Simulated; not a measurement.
**YPt₃ (AuCu3-type structure)**

**What was measured.** A cell as deposited of cubic YPt3 (space group Pm-3m), temperature not stated, from the Crystallography Open Database (1973), has a = 4.069 Å and 16.84 Å³/atom.

Computed with an electronic-structure code (plane waves, PAW, 420 eV cutoff): PBE, scalar-relativistic, no spin polarisation, 8×8×8 k-mesh, Gaussian smearing of 0.05 eV. The datasets are the program's generated set soft_2.

Space group Pm-3m (No. 221). a = 4.124 Å, b = 4.124 Å, c = 4.124 Å, α = 90.00°, β = 90.00°, γ = 90.00°
```
atom  site  symmetry       x       y       z
   Y    1a      m-3m  0.0000  0.0000  0.0000
  Pt    3c    4/mm.m  0.0000  0.5000  0.5000
```

The start was a prototype's sites filled with these elements; the Crystallography Open Database holds the compound in this structure.

The cell above was scaled in volume, its shape and atoms being fixed by the lattice's symmetry. Energies are counted from the cell above.

| V (Å³/atom) | ΔE (meV/atom) | P from the stress (GPa) |
| --- | --- | --- |
| 16.568 | 31.65 | 11.11 |
| 16.831 | 16.21 | 7.72 |
| 17.182 | 3.87 | 3.63 |
| 17.532 | 0.00 | -0.01 |
| 17.883 | 3.63 | -3.22 |
| 18.234 | 13.89 | -6.05 |
| 18.760 | 39.98 | -9.70 |
| 19.286 | 77.04 | -12.73 |

Question: Do the energies and the pressures agree? Compare −ΔE/ΔV between neighbouring points (1 meV/Å³ = 0.1602 GPa) with the mean of their pressures.

Answer: 
| interval (Å³/atom) | −ΔE/ΔV (GPa) | mean P (GPa) |
| --- | --- | --- |
| 16.57 to 16.83 | 9.4 | 9.4 |
| 16.83 to 17.18 | 5.6 | 5.7 |
| 17.18 to 17.53 | 1.8 | 1.8 |
| 17.53 to 17.88 | -1.7 | -1.6 |
| 17.88 to 18.23 | -4.7 | -4.6 |
| 18.23 to 18.76 | -7.9 | -7.9 |
| 18.76 to 19.29 | -11.3 | -11.2 |
They differ by 0.07 GPa at most.

Question: What do the two routes give for V0, B0 and B0′?

Answer: A third-order Birch–Murnaghan fit of the energies: V0 = 17.53 Å³/atom, B0 = 171 GPa, B0′ = 5.1. A polynomial of P in ln V, with B = −dP/d ln V at P = 0: V0 = 17.53 Å³/atom, B0 = 171 GPa, B0′ = 5.1.

B0·V0 = 170.9 GPa × 17.53 Å³ = 18.69 eV/atom sets the scale: near the minimum ΔE ≈ ½ B0 V0 x², with x = V/V0 − 1, and a pressure of 1.7 GPa squeezes the volume by about 1 %. At the ends of the curve: x = −5.5 % predicts 28.2 meV/atom and the run gives 31.7; x = +10.0 % predicts 93.7 meV/atom and the run gives 77.0. The curve is steeper than the parabola on the compressed side and flatter on the expanded side: the bulk modulus rises with pressure.

**Comparison.** The computed cell (4.124 Å, 17.53 Å³/atom) differs from the database's by +4.1 % in volume, about +1.3 % in length. PBE usually overestimates volumes by a few per cent. Spin–orbit coupling, left out, also moves the volume of such heavy elements' compounds.

Scalar-relativistic only: spin–orbit splittings of the heavy atoms' levels are missing. The run is a metal.

Cost: 8 of the runs behind this (PBE single point; inputs of 4 atoms) needed 2.5 to 26 s of wall time each (median 3 s), on 2 threads of Intel Xeon at 2.7 GHz. Launch command: `dft run input.yaml --threads 2 --pin off --max-ram 2662MiB --backend cpu --events-out ev --progress --plain --runs-dir out`. The hosts were shared, so the times are rough. The program was a development build.
